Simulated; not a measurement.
# VS: properties of a relaxed candidate, part 3 of 3

The task, for VS: compute bands, density of states and charges, tighten the relaxation and test it by its phonons.

DFT PBE, scalar-relativistic, plane waves, PAW. Earlier steps stand in the parts before.

### Step 5. Phonon dispersion

Contents of input.yaml:

```yaml
crystal:
  lattice:
    - [5.848012788, 0.0, 0.0]
    - [0.0, 3.2077524749, 0.0]
    - [0.0, 0.0, 5.8005187816]
  atoms:
    - { symbol: V, position: [0.0104866237, 0.25, 0.8033226125] }
    - { symbol: V, position: [0.4895133763, 0.75, 0.3033226125] }
    - { symbol: V, position: [0.5104866237, 0.25, 0.6966773875] }
    - { symbol: V, position: [0.9895133763, 0.75, 0.1966773875] }
    - { symbol: S, position: [0.2185893524, 0.25, 0.4233974888] }
    - { symbol: S, position: [0.2814106476, 0.75, 0.9233974888] }
    - { symbol: S, position: [0.7185893524, 0.25, 0.0766025112] }
    - { symbol: S, position: [0.7814106476, 0.75, 0.5766025112] }
basis:
  ecutwfc: 420
kpoints:
  mp_grid: { grid: [8, 12, 8] }
hamiltonian:
  xc: pbe
scf:
  occupations: { method: fermi_dirac, width: 0.15 }
output:
  eigenvalues: true
phonons:
  method: dfpt
  eigenvectors: true
  qmesh: [1, 2, 1]
  temperatures: { t_max: 1000, t_step: 100 }
  qpath:
    path:
      - [[0.0, 0.0, 0.0], [0.5, 0.0, 0.0], [0.5, 0.5, 0.0], [0.0, 0.5, 0.0], [0.0, 0.0, 0.0], [0.0, 0.0, 0.5], [0.5, 0.0, 0.5], [0.5, 0.5, 0.5], [0.0, 0.5, 0.5], [0.0, 0.0, 0.5]]
      - [[0.5, 0.0, 0.0], [0.5, 0.0, 0.5]]
      - [[0.0, 0.5, 0.0], [0.0, 0.5, 0.5]]
      - [[0.5, 0.5, 0.0], [0.5, 0.5, 0.5]]
    npoints: 8
```

On the command line:

```sh
$ dft run input.yaml --threads 1 --pin off --max-ram 2560MiB --backend cpu --events-out ev --progress --plain --runs-dir out
```

Output:

```text
Warning: RAYON_NUM_THREADS=1 ignored (pool sized by the plan → 1); use --threads N
band count auto-derived: 47 (N_el = 76.0; filled up to band 38; 46 by the electrons, moments and atoms)
Engine: dft, x86_64-unknown-linux-gnu
Pseudopotentials: kind: paw
Pseudopotential: V, paw, valence charge 13, recommended cutoff 420 eV (normal), V.paw
Pseudopotential: S, paw, valence charge 6, recommended cutoff 420 eV (normal), S.paw
Functional definition: PBE
  parameter kappa = 0.804
  parameter beta = 0.06672455060314922
  exchange = pbe_x(kappa = kappa, mu = beta*pi^2/3)
  correlation = pbe_c(beta = beta)
Crystal: 8 atoms, lattice volume = 108.812 Å³
Basis set: ecut = 420 eV, 2147 PW (Γ), exchange–correlation on 80×48×80 points (8 copies of the dense FFT grid, shifted against one another)
Bands: 47, of which v1, the nominal top of the filled ones, is band 38 counted from 1 (37 counted from 0)
Symmetry: 8 space group operations
k-points: 175 of 768
Non-local potential: V, projectors of the file, l = 0: 3, l = 1: 2, l = 2: 3, l = 3: 1
Non-local potential: S, projectors of the file, l = 0: 2, l = 1: 2, l = 2: 2
PAW form: soft (Blöchl's): semilocal exchange-correlation on the pseudo side does not see the compensation charge
PAW one-centre angular grid: V, 590 points (default); XC on 64 Gauss nodes
PAW one-centre angular grid: S, 110 points (default); XC on 64 Gauss nodes
Initial density: superposition of atomic densities (neutral atoms: chi_scale 0, normalization atom), corrected by the library's trained network
Initial wavefunctions: pseudopotential atomic-orbital guess
Functional: x = pbe(κ = 0.804, μ = 0.2195149727645171), c = pbe(β = 0.06672455060314922)
SCF iter   1: F=—  HF=-15265.443245 eV  |F-HF|=—  |Δ(HF+E_count)|=         —  Δρ=6.30e-3  dr2=1.60e-2  ethr=1.77e-3  ⟨swp⟩=6.1  Hψ=65671  notcnv=0
automatic band count: the SCF goes on with 56 bands, as 47 were too few: they end inside the smearing window of the response
preconditioner: auto → Kerker (q_TF=auto, 2.570 Å⁻¹)  [metal: Δε(μ)=0.002 eV  Ē_g=8.454 eV  σ=0.150 eV  W_gap=0.00  n_scr=38 (ndim 8)  ℏωp=23.6 eV  f_vac=0.000  D(μ)=7.18/eV (n_scr^D=78)]
SCF iter   2: F=—  HF=-15265.440388 eV  |F-HF|=—  |Δ(HF+E_count)|=   2.86e-3  Δρ=3.20e-3  dr2=4.65e-3  ethr=2.10e-5  ⟨swp⟩=2.0  Hψ=11995  notcnv=0
SCF iter   3: F=—  HF=-15265.441653 eV  |F-HF|=—  |Δ(HF+E_count)|=   1.27e-3  Δρ=6.42e-4  dr2=3.77e-4  ethr=6.12e-6  ⟨swp⟩=2.0  Hψ=13361  notcnv=0
SCF iter   4: F=—  HF=-15265.441656 eV  |F-HF|=—  |Δ(HF+E_count)|=   2.61e-6  Δρ=1.37e-4  dr2=2.70e-5  ethr=4.97e-7  ⟨swp⟩=2.3  Hψ=13148  notcnv=0
SCF iter   5: F=—  HF=-15265.441665 eV  |F-HF|=—  |Δ(HF+E_count)|=   9.09e-6  Δρ=4.41e-5  dr2=2.25e-6  ethr=3.55e-8  ⟨swp⟩=2.1  Hψ=12693  notcnv=0
SCF iter   6: F=—  HF=-15265.441664 eV  |F-HF|=—  |Δ(HF+E_count)|=   3.30e-7  Δρ=1.18e-5  dr2=1.31e-7  ethr=2.96e-9  ⟨swp⟩=2.1  Hψ=12977  notcnv=0
SCF iter   7: F=—  HF=-15265.441665 eV  |F-HF|=—  |Δ(HF+E_count)|=   4.66e-8  Δρ=2.46e-6  dr2=5.72e-9  ethr=1.72e-10  ⟨swp⟩=2.0  Hψ=13332  notcnv=0
SCF iter   8: F=—  HF=-15265.441665 eV  |F-HF|=—  |Δ(HF+E_count)|=   1.12e-9  Δρ=8.36e-7  dr2=4.50e-10  ethr=7.53e-12  ⟨swp⟩=2.4  Hψ=15921  notcnv=0
SCF iter   9: F=—  HF=-15265.441665 eV  |F-HF|=—  |Δ(HF+E_count)|=  9.09e-11  Δρ=1.79e-7  dr2=2.84e-11  ethr=1.00e-12  ⟨swp⟩=2.7  Hψ=16262  notcnv=0
SCF iter  10: F=-15265.441665 eV  HF=-15265.441665 eV  |F-HF|=1.82e-12  |Δ(HF+E_count)|=  9.09e-12  Δρ=3.66e-8  dr2=1.30e-12  ethr=1.00e-12  ⟨swp⟩=5.2  Hψ=34718  notcnv=0
SCF 1 converged in 10 iterations: F = -15265.441665 eV  dr2 = 1.30e-12
phonons: the bands overlap, so this run is a metal and interpolates without the dipole-dipole term. If the crystal is really an insulator or semiconductor, its LO-TO splitting is missing
NSCF: frozen V_eff on 175 k-points
WARN: eigensolver did not converge (k=16): 1 band(s) unlocked after 20 sweeps at ethr=1.53e-12 eV (storage-precision floor; scheduled 1.00e-12 eV) (lowest unlocked band 55, counted from 0; max residual 2.62e-5 eV among the unlocked bands, 2.62e-5 eV over every band; other slots of this pass that fall short are told together in one closing line; warning suppressed until the next SCF loop or pass starts)
WARN: eigensolver did not converge in 6 slots of this pass, the one above among them; of largest residual over every band (k=17): 1 band(s) unlocked (lowest unlocked band 55, counted from 0; max residual 3.04e-5 eV among the unlocked bands, 3.04e-5 eV over every band); of lowest unlocked band (k=16): band 55
NSCF: frozen V_eff on 238 k-points
DFPT response loops at q = (0, 0, 0) (fractional): preconditioner auto → Kerker (q_TF=auto, 2.570 Å⁻¹) (partly filled bands, converged f_vac=0.000); β = 1.00, the filter's whole step (`scf.mixing.beta` (0.50) is not read by the response loops under this deck's `scf.mixing.preconditioner`; to damp them name `kerker` or `kerker_dos`, under which they read `scf.mixing.beta`, and type it under 1.00, their step now; both keys bind the ground state too); Broyden in place of MSR1
the response loops of the zone centre start from zero, take more passes and end by a threshold: the memory limit or budget leaves too little room for the subspace of the ground state's own states beside the solves, or none could be made (phonons.method)
NSCF: frozen V_eff on 476 k-points
NSCF: frozen V_eff on 476 k-points
DFPT response loops at q = (0, -0.5, 0) (fractional): mixed as the last ones told, above
phonons.qmesh, q = [0.0000, -0.5000, 0.0000]: its response loops start from zero, take more passes and end by a threshold: the memory limit or budget leaves too little room for the subspace of the ground state's own states beside the solves, or none could be made (phonons.method)
```

Wall time 42 min (1 thread of Intel Xeon 6975P-C (Granite Rapids), shared host).

It was stopped at the time limit.

### Step 6. Zone-centre modes

input.yaml, as its differences from that of step 5:

```diff
@@ -27,10 +27 @@
   eigenvectors: true
-  qmesh: [1, 2, 1]
-  temperatures: { t_max: 1000, t_step: 100 }
-  qpath:
-    path:
-      - [[0.0, 0.0, 0.0], [0.5, 0.0, 0.0], [0.5, 0.5, 0.0], [0.0, 0.5, 0.0], [0.0, 0.0, 0.0], [0.0, 0.0, 0.5], [0.5, 0.0, 0.5], [0.5, 0.5, 0.5], [0.0, 0.5, 0.5], [0.0, 0.0, 0.5]]
-      - [[0.5, 0.0, 0.0], [0.5, 0.0, 0.5]]
-      - [[0.0, 0.5, 0.0], [0.0, 0.5, 0.5]]
-      - [[0.5, 0.5, 0.0], [0.5, 0.5, 0.5]]
-    npoints: 8
```

On the command line:

```sh
$ dft run input.yaml --threads 1 --pin off --max-ram 2560MiB --backend cpu --events-out ev --progress --plain --runs-dir out
```

Output:

```text
Warning: RAYON_NUM_THREADS=1 ignored (pool sized by the plan → 1); use --threads N
band count auto-derived: 47 (N_el = 76.0; filled up to band 38; 46 by the electrons, moments and atoms)
zone centre: on kpoints.mp_grid the ground state, and the responses unless they are solved on pairs of k-points, stand on 238 of the mesh's 768 k-points, reduced under 2 symmetry operations, with k and −k counted as one. Each operation leaves every solved displacement unchanged or reverses it
Engine: dft, x86_64-unknown-linux-gnu
Pseudopotentials: kind: paw
Pseudopotential: V, paw, valence charge 13, recommended cutoff 420 eV (normal), V.paw
Pseudopotential: S, paw, valence charge 6, recommended cutoff 420 eV (normal), S.paw
Functional definition: PBE
  parameter kappa = 0.804
  parameter beta = 0.06672455060314922
  exchange = pbe_x(kappa = kappa, mu = beta*pi^2/3)
  correlation = pbe_c(beta = beta)
Crystal: 8 atoms, lattice volume = 108.812 Å³
Basis set: ecut = 420 eV, 2147 PW (Γ), exchange–correlation on 80×48×80 points (8 copies of the dense FFT grid, shifted against one another)
Bands: 47, of which v1, the nominal top of the filled ones, is band 38 counted from 1 (37 counted from 0)
Symmetry: 8 space group operations
k-points: 238 of 768 (irreducible under 2 space group operations, time reversal used)
Non-local potential: V, projectors of the file, l = 0: 3, l = 1: 2, l = 2: 3, l = 3: 1
Non-local potential: S, projectors of the file, l = 0: 2, l = 1: 2, l = 2: 2
PAW form: soft (Blöchl's): semilocal exchange-correlation on the pseudo side does not see the compensation charge
PAW one-centre angular grid: V, 590 points (default); XC on 64 Gauss nodes
PAW one-centre angular grid: S, 110 points (default); XC on 64 Gauss nodes
Initial density: superposition of atomic densities (neutral atoms: chi_scale 0, normalization atom), corrected by the library's trained network
Initial wavefunctions: pseudopotential atomic-orbital guess
Functional: x = pbe(κ = 0.804, μ = 0.2195149727645171), c = pbe(β = 0.06672455060314922)
SCF iter   1: F=—  HF=-15265.443232 eV  |F-HF|=—  |Δ(HF+E_count)|=         —  Δρ=6.30e-3  dr2=1.60e-2  ethr=1.77e-3  ⟨swp⟩=6.2  Hψ=89447  notcnv=0
automatic band count: the SCF goes on with 56 bands, as 47 were too few: they end inside the smearing window of the response
preconditioner: auto → Kerker (q_TF=auto, 2.570 Å⁻¹)  [metal: Δε(μ)=0.002 eV  Ē_g=8.454 eV  σ=0.150 eV  W_gap=0.00  n_scr=38 (ndim 8)  ℏωp=23.6 eV  f_vac=0.000  D(μ)=7.18/eV (n_scr^D=78)]
SCF iter   2: F=—  HF=-15265.440389 eV  |F-HF|=—  |Δ(HF+E_count)|=   2.84e-3  Δρ=3.20e-3  dr2=4.65e-3  ethr=2.10e-5  ⟨swp⟩=2.0  Hψ=16327  notcnv=0
SCF iter   3: F=—  HF=-15265.441658 eV  |F-HF|=—  |Δ(HF+E_count)|=   1.27e-3  Δρ=6.42e-4  dr2=3.77e-4  ethr=6.12e-6  ⟨swp⟩=2.0  Hψ=18221  notcnv=0
SCF iter   4: F=—  HF=-15265.441660 eV  |F-HF|=—  |Δ(HF+E_count)|=   2.42e-6  Δρ=1.37e-4  dr2=2.70e-5  ethr=4.97e-7  ⟨swp⟩=2.2  Hψ=17951  notcnv=0
SCF iter   5: F=—  HF=-15265.441664 eV  |F-HF|=—  |Δ(HF+E_count)|=   3.54e-6  Δρ=4.41e-5  dr2=2.25e-6  ethr=3.55e-8  ⟨swp⟩=2.1  Hψ=17187  notcnv=0
SCF iter   6: F=—  HF=-15265.441664 eV  |F-HF|=—  |Δ(HF+E_count)|=   7.91e-7  Δρ=1.18e-5  dr2=1.31e-7  ethr=2.96e-9  ⟨swp⟩=2.1  Hψ=17652  notcnv=0
SCF iter   7: F=—  HF=-15265.441665 eV  |F-HF|=—  |Δ(HF+E_count)|=   4.66e-8  Δρ=2.46e-6  dr2=5.71e-9  ethr=1.72e-10  ⟨swp⟩=2.0  Hψ=18126  notcnv=0
SCF iter   8: F=—  HF=-15265.441665 eV  |F-HF|=—  |Δ(HF+E_count)|=   1.11e-9  Δρ=8.35e-7  dr2=4.49e-10  ethr=7.51e-12  ⟨swp⟩=2.3  Hψ=21132  notcnv=0
SCF iter   9: F=—  HF=-15265.441665 eV  |F-HF|=—  |Δ(HF+E_count)|=  9.46e-11  Δρ=1.79e-7  dr2=2.84e-11  ethr=1.00e-12  ⟨swp⟩=2.7  Hψ=22126  notcnv=0
SCF iter  10: F=-15265.441665 eV  HF=-15265.441665 eV  |F-HF|=0.00e0  |Δ(HF+E_count)|=  3.64e-12  Δρ=3.64e-8  dr2=1.29e-12  ethr=1.00e-12  ⟨swp⟩=5.2  Hψ=47120  notcnv=0
SCF 1 converged in 10 iterations: F = -15265.441665 eV  dr2 = 1.29e-12
DFPT response loops at Γ: preconditioner auto → Kerker (q_TF=auto, 2.570 Å⁻¹) (partly filled bands, converged f_vac=0.000); β = 1.00, the filter's whole step (`scf.mixing.beta` (0.50) is not read by the response loops under this deck's `scf.mixing.preconditioner`; to damp them name `kerker` or `kerker_dos`, under which they read `scf.mixing.beta`, and type it under 1.00, their step now; both keys bind the ground state too); Broyden in place of MSR1
the response loops of the zone centre start from zero, take more passes and end by a threshold: the memory limit or budget leaves too little room for the subspace of the ground state's own states beside the solves, or none could be made (phonons.method)
```

Wall time 14 min (1 thread of Intel Xeon 6975P-C (Granite Rapids), shared host).

Time ran out before the run ended; nothing from it is used below.

### Step 7. Results

This closing draws on all 3 parts.

| quantity | value |
| --- | --- |
| gap | none (metal) |
| states at the Fermi level | 7.56 per eV per cell |
| Bader charges | V +1.16, S -1.16 e |

In words: It comes out metallic. Of the projected weight within 0.25 eV of the Fermi level, the largest part is V 3d (93 %). Charge transfer between the atoms is strong (Bader charges up to 1.2 e).

No run allows spin polarisation, though the cell holds V.
